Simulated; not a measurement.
Input and command of a plane-wave DFT calculation:

```yaml
crystal:
  lattice:
    - [0.0, 2.3885, 2.3885]
    - [2.3885, 0.0, 2.3885]
    - [2.3885, 2.3885, 0.0]
  atoms:
    - { symbol: B, position: [0.0, 0.0, 0.0] }
    - { symbol: As, position: [0.7892505757, 0.7107494243, 0.7892505757] }
basis:
  ecutwfc: 420
kpoints:
  mp_grid: { grid: [10, 10, 10] }
hamiltonian:
  xc: pbe
scf:
  occupations: { method: gaussian, width: 0.05 }
output:
  forces: true
  stress: true
  eigenvalues: true
```

```bash
dft run input.yaml --threads 1 --pin off --max-ram 2560MiB --backend cpu --events-out ev --progress --plain --runs-dir out
```

Processor: Intel(R) Xeon(R) Processor @ 2.50GHz (Skylake/Cascade Lake), 1 thread, on a host shared with other jobs.

Question: Estimate time, memory and problem size.

Answer: About 9 s on 1 thread of Intel(R) Xeon(R) Processor @ 2.50GHz (Skylake/Cascade Lake), on a shared host, peak memory 0.38 GiB. It solves 13 bands at 171 k points (the mesh reduced by symmetry) with about 531 plane waves, in 6 SCF iterations.
